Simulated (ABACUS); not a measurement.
HfS2, 3 atoms in the cell. Symmetry: P-3m1, No. 164, trigonal system. The conventional cell has a = 3.640 Å, b = 3.640 Å, c = 6.056 Å, α = 90.00°, β = 90.00°, γ = 120.00°. Around Hf (site symmetry -3m) lie 6 S at 2.54 Å. S (site symmetry 3m) has 3 Hf at 2.54 Å as nearest neighbours. The cell is a database's computed one.

```yaml
Program: ABACUS 3.10.1
Task: single point
Functional: TASK
Potentials_or_basis: SG15 ONCV 1.2 PBE
Cutoff: 939 eV
Density_cutoff: 3755 eV
Basis: plane waves
k_mesh: 5 × 5 × 3
Occupations: fermi-dirac, width 0.05 eV
Spin: no spin polarisation
Radial_cutoff_of_the_potentials_pseudo_rcut: 10 bohr
SCF_threshold_on_the_density: 1e-08
Max_SCF_steps: 100
Eigensolver: dav
Mixing: broyden
Mixing_share: 0.7
Symmetry_key: 1
Bands: 29
```

Potentials or basis: SG15 ONCV 1.2 PBE, plane waves.

Command:

```sh
$ OMP_NUM_THREADS=1 mpirun -np 4 abacus > log
```

Hardware: 4 MPI ranks on AMD EPYC 7R43 64-Core Processor (Zen 3), with other jobs on the host.

Q: How long does it take, and how much memory?

A: Run time: 90 s on 4 MPI ranks on AMD EPYC 7R43 64-Core Processor (Zen 3) (shared host), peak memory 0.52 GiB a rank. Counts: scf iterations 9, k points 12, bands 29, ranks 4.
